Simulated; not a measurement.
Electric field gradients in TaNO

The cell is a structure deposited in the COD, its atoms then relaxed with PBE in this cell.

```yaml
crystal:
  lattice:
    - [4.96800, 0.00000, 0.00000]
    - [0.00000, 5.03700, 0.00000]
    - [-0.86113, 0.00000, 5.11299]
  atoms:
    - { symbol: Ta, position: [0.29405, 0.04550, 0.21595] }
    - { symbol: Ta, position: [0.70595, 0.54550, 0.28405] }
    - { symbol: Ta, position: [0.70595, 0.95450, 0.78405] }
    - { symbol: Ta, position: [0.29405, 0.45450, 0.71595] }
    - { symbol: N, position: [0.44170, 0.75617, 0.48063] }
    - { symbol: N, position: [0.55830, 0.25617, 0.01937] }
    - { symbol: N, position: [0.55830, 0.24383, 0.51937] }
    - { symbol: N, position: [0.44170, 0.74383, 0.98063] }
    - { symbol: O, position: [0.06272, 0.32693, 0.34544] }
    - { symbol: O, position: [0.93728, 0.82693, 0.15456] }
    - { symbol: O, position: [0.93728, 0.67307, 0.65456] }
    - { symbol: O, position: [0.06272, 0.17307, 0.84544] }
```

Sites (sets of like atoms) are named by element and the number of their first atom in this list.

All values are calculated (DFT, PBE, plane waves and PAW (field gradients read without the response of the frozen cores, which leaves them typically 4 to 6 % off), with spin–orbit coupling, 420 eV cutoff, Γ-centred 4×4×4 k-points, Fermi–Dirac smearing 0.02 eV), not measured.

Conventions: |V_zz| ≥ |V_yy| ≥ |V_xx|, η = (V_xx − V_yy)/V_zz, C_Q = eQV_zz/h.

¹⁸¹Ta: I = 7/2, Q = 3170 mb; ¹⁴N: I = 1, Q = 20.44 mb; ¹⁷O: I = 5/2, Q = -25.58 mb. Q values from Pyykkö, Mol. Phys. 116, 1328 (2018).

(1) What field gradients does the calculation give at each kind of site?

Results:

(1) 

```
site  atoms (order as listed)                             first shell  V_xx, V_yy, V_zz (10²¹ V/m²)     η  C_Q (MHz)
  Ta               1, 2, 3, 4  3 O at 2.01–2.17 Å, 4 N at 2.05–2.15 Å           2.50, 10.55, -13.06  0.62      -1001
   N               5, 6, 7, 8                     4 Ta at 2.05–2.15 Å            -0.24, -0.87, 1.11  0.56      0.549
   O            9, 10, 11, 12                     3 Ta at 2.01–2.17 Å             0.23, 2.79, -3.02  0.85       1.87
```

At this cell the principal stresses reach 5 GPa in size with PBE, which can matter for small gradients.

The run took 89 s of wall time (89 s of CPU time) and 1.1 GiB at its peak, on 1 thread of AMD EPYC 9R14 (Zen 4) (x86_64; 16 cores open to the job, memory cap 3.0 GiB, no GPU), a shared host with a load of 0.2 a core.
